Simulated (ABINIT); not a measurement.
A run of ABINIT 10.8.3 (patched build):

File run.abi:

```
# Datasets: one volume each
ndtset 7
getwfk -1
scalecart1 3*0.9795861087
scalecart2 3*0.9864848297
scalecart3 3*0.9932883884
scalecart4 3*1.0000000000
scalecart5 3*1.0066227096
scalecart6 3*1.0131594038
scalecart7 3*1.0196128224

# Pseudopotentials
pp_dirpath "./"
pseudos "Hg.GGA_PBE-JTH.xml, S.GGA_PBE-JTH.xml"

# Structure
acell 3.9467377124 3.9467377124 3.9467377124 Angstrom
rprim
     0.0000000000     0.7071067812     0.7071067812
     0.7071067812     0.0000000000     0.7071067812
     0.7071067812     0.7071067812     0.0000000000
ntypat 2
znucl 80 16
natom 2
typat 1 2
xred
     0.0000000000     0.0000000000     0.0000000000
     0.5000000000     0.5000000000     0.5000000000

# Plane-wave basis
ecut 20.0
pawecutdg 40.0
pawxcdev 0

# k points
kptopt 1
ngkpt 8 8 8
nshiftk 1
shiftk 0.0 0.0 0.0

# Exchange and correlation
ixc 11

# Bands and occupations
nband 13
occopt 3
tsmear 0.05 eV

# SCF cycle
nstep 100
tolvrs 1.0e-9

# Output
iomode 3
prtwf 1
prtden 0
prteig 0
prtebands 0
enunit 1
```

Potentials or basis: JTH PAW PBE v2.0.

Run with:

```console
$ abinit run.abi > log 2>&1
```

Hardware: 1 thread of AMD EPYC 9R45 96-Core Processor (Zen 5), on a shared host.

**Question.** How long does it take, and how much memory?

**Answer.** Wall time 62 s on 1 thread of AMD EPYC 9R45 96-Core Processor (Zen 5), on a shared host, peak memory 0.15 GiB. Counts: scf iterations 102, mpi ranks 1, k points 29, bands 13, plane waves 1203.
